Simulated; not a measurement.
Crystal: TiZn3.

```
Zn Ti
1.0
     3.88083    0.00000    0.00000
     0.00000    3.88083    0.00000
     0.00000    0.00000    3.88083
Zn Ti
3 1
Direct
  0.50000 0.00000 0.50000
  0.50000 0.50000 0.00000
  0.00000 0.50000 0.50000
  0.00000 0.00000 0.00000
```

The cell comes from a database or a generator and needn't be the stable form of this composition.

Base run:

* Program: an electronic-structure code
* Functional: PBE
* Potentials or basis: built-in PAW
* Cutoff: 420 eV (not typed: the program's choice for these potentials)
* k mesh: 5 × 5 × 5
* Occupations: fermi-dirac, width 0.05 eV
* Spin: no spin polarisation

Its results: band gap on the k mesh none (metal or under the smearing width); pressure 3.4 GPa.

**Question.** After a change of settings the same cell gave: band gap on the k mesh none (metal or under the smearing width); pressure -6.4 GPa. Which change was it?
A. functional from PBE to r2SCAN; cutoff from 420 eV (not typed: the program's choice for these potentials) to 500 eV (not typed: the program's choice for these potentials)
B. functional from PBE to LDA
C. functional from PBE to BLYP
D. functional from PBE to RPBE

**Answer.** B.

LDA binds more tightly than PBE, so the same cell stands under less pressure.

Caveats: the PAW data sets come from PBE, with cores solved anew for the run's functional, which leaves a small shift of forces and pressure (some runs).

Run times: 7 timed runs behind this (inputs of 4 atoms) took 3.1 to 6.7 s of wall time each (median 3.6 s), on 2 threads of Arm Neoverse V1. Of these: PBE band structure, 3.1 s; RPBE band structure, 3.5 s; BLYP band structure, 3.6 s; LDA band structure, 5.1 s; r2SCAN band structure, 6.7 s. The times give a sense of scale, and aren't a controlled comparison. The hosts were shared with other jobs. The program was a development build.
